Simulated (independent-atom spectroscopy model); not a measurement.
Line intensities are computed for a thin foil, without absorption or detector efficiency. Only a fixed set of main lines is modelled (Kα, Kβ; from Sc Lℓ, Lη, Lα, Lβ1-4,6,15, Lγ1-3; from Gd Mα and Mβ, which are rough), and Siegbahn partners within 80 eV are merged at their weighted mean. Lines under 0.5 % are left out. Conditions: 100 keV beam, spectrum up to 40 keV.

Q: Every element of the compound shows at least one peak. Which elements are present, and in what ratio?

```tsv
energy (keV)	relative intensity
0.525	66.2
1.041	44.9
2.422	100.0
2.525	50.9
9.419	2.7
10.731	5.2
10.839	45.3
12.480	0.67
12.691	2.2
12.976	9.8
13.024	16.8
13.211	2.3
15.248	3.5
15.582	0.56
15.709	0.66
```

In this model the signal per atom, relative to the largest, is 0.331 for the peak at 0.525, 0.449 for the peak at 1.041, 1.00 for the peak at 2.422.

A: NaBiO₂. Assignments: 0.525 O Kα1,2, 1.041 Na Kα1,2, 2.422 Bi Mα1,2, 2.525 Bi Mβ, 9.419 Bi Lℓ, 10.731 Bi Lα2, 10.839 Bi Lα1, 12.480 Bi Lβ6, 12.691 Bi Lβ4, 12.976 Bi Lβ2,15, 13.024 Bi Lβ1, 13.211 Bi Lβ3, 15.248 Bi Lγ1, 15.582 Bi Lγ2, 15.709 Bi Lγ3. Intensity over signal per atom gives O 66.2/0.331 ≈ 200, Na 44.9/0.449 ≈ 100, Bi 100.0/1.00 ≈ 100, in the ratio 2 : 1 : 1.
